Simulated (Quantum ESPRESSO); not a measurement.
Nb2AsC:

```
Nb As C
1.0
     3.35724    0.00000    0.00000
    -1.67862    2.90746    0.00000
     0.00000    0.00000   11.93196
Nb As C
4 2 2
Direct
  0.33333 0.66667 0.09467
  0.66667 0.33333 0.59467
  0.66667 0.33333 0.90533
  0.33333 0.66667 0.40533
  0.33333 0.66667 0.75000
  0.66667 0.33333 0.25000
  0.00000 0.00000 0.00000
  0.00000 0.00000 0.50000
```

The cell comes from a database or a generator and needn't be the stable form of this composition.

```yaml
Program: Quantum ESPRESSO 7.5
Task: single point
Functional: PBE
Potentials_or_basis: SSSP 1.3 efficiency PBE
Cutoff: 748 eV
Density_cutoff: 5987 eV
k_mesh: 9 × 9 × 3
Occupations: fermi-dirac, width 0.05 eV
Spin: no spin polarisation
```

On this cell: pressure -1.5 GPa; largest force 0.288 eV/Å; band gap on the k mesh none (metal or under the smearing width).

The same run follows on a disturbed copy (atoms moved at random, drawn with an rms of 0.05 Å):

```
CELL_PARAMETERS angstrom
3.35724 0.00000 0.00000
-1.67862 2.90746 0.00000
0.00000 0.00000 11.93196
ATOMIC_POSITIONS crystal
Nb 0.32165 0.66605 0.09406
Nb 0.67598 0.34063 0.59520
Nb 0.65948 0.31513 0.90675
Nb 0.33510 0.67668 0.40348
As 0.34854 0.67761 0.74800
As 0.67390 0.34247 0.24554
C 0.00905 0.00297 0.99626
C 0.99939 0.01153 0.49944
```

**Question.** What does the disturbed cell give?

**Answer.** The energy (extrapolated to zero smearing) moves by +11.8 meV/atom; pressure -1.2 GPa; largest force 0.869 eV/Å; band gap on the k mesh none (metal or under the smearing width).

Forces in eV/Å, atoms in the order of the input:
```
Nb   0.687  0.122 -0.490
Nb  -0.271  0.118 -0.622
Nb   0.149  0.788 -0.334
Nb   0.028 -0.016  0.361
As  -0.140 -0.313  0.278
As  -0.281 -0.125  0.532
C   -0.553 -0.469  0.411
C    0.383 -0.105 -0.137
```

Stress tensor (GPa, compression positive):
```
-1.88  0.04 -0.13
 0.04 -1.82 -0.43
-0.13 -0.43  0.23
```

Of two timed runs behind this (PBE single point; inputs of 8 atoms), the shorter needed 2.6 min of wall time and the longer 14 min, on one thread of Arm Neoverse V2. Launch command of the longer: `OMP_NUM_THREADS=1 pw.x -in pw.in > pw.out`. The hosts were shared with other jobs, which can slow a run.
